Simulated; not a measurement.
Pressure against volume: NaHg$_{2}$

```cif
data_structure
_symmetry_space_group_name_H-M 'P6/mmm'
_symmetry_Int_Tables_number 191
_cell_length_a 5.0290
_cell_length_b 5.0290
_cell_length_c 3.2304
_cell_angle_alpha 90.000
_cell_angle_beta 90.000
_cell_angle_gamma 120.000
_cell_volume 70.75
loop_
_atom_site_label
_atom_site_type_symbol
_atom_site_symmetry_multiplicity
_atom_site_Wyckoff_symbol
_atom_site_fract_x
_atom_site_fract_y
_atom_site_fract_z
_atom_site_occupancy
Na1 Na 1 a 0.00000 0.00000 0.00000 1
Hg1 Hg 2 d 0.33333 0.66667 0.50000 1
```

The runs use the primitive cell with vectors (5.029, 0.000, 0.000), (-2.514, 4.355, 0.000), (0.000, 0.000, 3.230) Å, to which the k mesh refers.

The cell is COD entry 2310236, as deposited and not checked against the literature; nothing was relaxed.

Spin–orbit coupling is left out, though it moves levels of the heavy atoms by tenths of an eV or more.

Methods: DFT, PBEsol, all-electron LAPW, scalar-relativistic; DFT, PBEsol, PAW with the program's default frozen-core files, scalar-relativistic.

For LAPW: a Γ-centred 8×8×10 k mesh, Fermi–Dirac smearing of 0.05 eV, basis error target 1 meV/atom, no spin polarisation. PAW takes a cutoff of 420 eV at this cell (files made with PBE, cores remade for this functional). The runs share mesh, smearing and spin set-up. Plane-wave (PAW) pressures include the program's estimate of the Pulay term.

The cell above is scaled evenly, with fractional coordinates and shape held.

```csv
V/V(cell),V (Å³/atom),"P, LAPW (GPa)","P, PAW (GPa)","free energy over the lowest listed, PAW (meV/atom)"
0.9400,22.170,2.17,2.18,8.1
0.9600,22.641,?,?,?
0.9800,23.113,0.50,0.50,0.5
0.9900,23.349,0.16,0.17,0.0
1.0000,23.585,-0.14,-0.14,0.0
1.0100,23.820,-0.43,-0.43,0.4
1.0200,24.056,-0.70,-0.70,1.3
1.0400,24.528,-1.20,-1.20,4.1
1.0600,25.000,-1.66,-1.66,8.3
```

Task: Fill in the row V/V(cell) = 0.9600.

Result: P, LAPW (GPa) = 1.26, P, PAW (GPa) = 1.27, free energy over the lowest listed, PAW (meV/atom) = 3.1.

Task: What do Birch–Murnaghan fits to the pressures give?

Result: LAPW: V0 = 23.47 Å³/atom, B0 = 32 GPa, B0′ = 6.2; PAW: V0 = 23.48 Å³/atom, B0 = 32 GPa, B0′ = 6.2.

PAW's V0 lies 0.01 % from the all-electron value and its B0 0.0 %. With shape and internal coordinates held, B0 is an upper bound to the relaxed modulus.

Cost: 17 timed runs behind this (inputs of 3 atoms) needed 7.8 s to 2 min of wall time each (median 54 s), on one thread of Arm Neoverse V1. Launch command: `dft run input.yaml --threads 1 --pin off --max-ram 4096MiB --backend cpu --events-out ev --progress --plain --runs-dir out`. The hosts were shared, and the program was a development build.
